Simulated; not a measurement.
This input for LaAl2Ge2 was spoiled on purpose:

```yaml
crystal:
  lattice:
    - [4.322417229714, 2.886745914686e-11, 0.0]
    - [-2.161208614882, 3.743323126673, 0.0]
    - [0.0, 0.0, 7.0414872369]
  atoms:
    - { symbol: La, position: [0.0, 0.0, 0.0] }
    - { symbol: Al, position: [0.3333333333333, 0.6666666666667, 0.6382024214] }
    - { symbol: Al, position: [0.6666666666667, 0.3333333333333, 0.3617975786] }
    - { symbol: Ge, position: [0.3333333333333, 0.6666666666667, 0.2700736059] }
    - { symbol: Ge, position: [0.6666666666667, 0.3333333333333, 0.7299263941] }
basis:
  ecutwfc: 420
  ecutrho_ratio: 4
kpoints:
  mp_grid: { grid: [8, 8, 4] }
hamiltonian:
  xc: pbe
scf:
  occupations: { method: gaussian, width: 0.05 }
  mixing_beta: 400
  max_iter: 80
output:
  forces: true
  stress: true
```

Launched as:
```sh
dft run input.yaml --threads 4 --pin off --max-ram 8192MiB --backend cpu --events-out ev --progress --plain --runs-dir out
```

Q: What is wrong with it?

A: A keyword of another program. Against the sound input: scf.mixing_beta: 400 (the cap on iterations is only a precaution).

What the program printed:

```
Error: YAML parse error: error: line 21 column 3: unknown field `mixing_beta`, expected one of max_iter, algorithm, n_extra_bands, self_checks, convergence, lower_state_search, omitted_lower_state_checks, lower_solution_reach, mixing, occupations, eigensolver, initial_density, exx
  --> <input>:21:3
   |
```

The input was refused before any iteration. Cost: 0.02 s on 4 threads of Intel(R) Xeon(R) 6975P-C (Granite Rapids) (shared host), peak memory 0.028 GiB. The run before the change (PBE, 420 eV, 8×8×4 mesh) gave:

```tsv
run	P (GPa)	gap on the mesh (eV)	cell moment (μB)	largest force component (eV/Å)
sound	0.0	metal	–	0.001
```

The chain of runs began from a cell as deposited in COD, expanded in volume.

Of that run: The cell is a metal with an odd number of electrons, and spin polarisation wasn't tried.
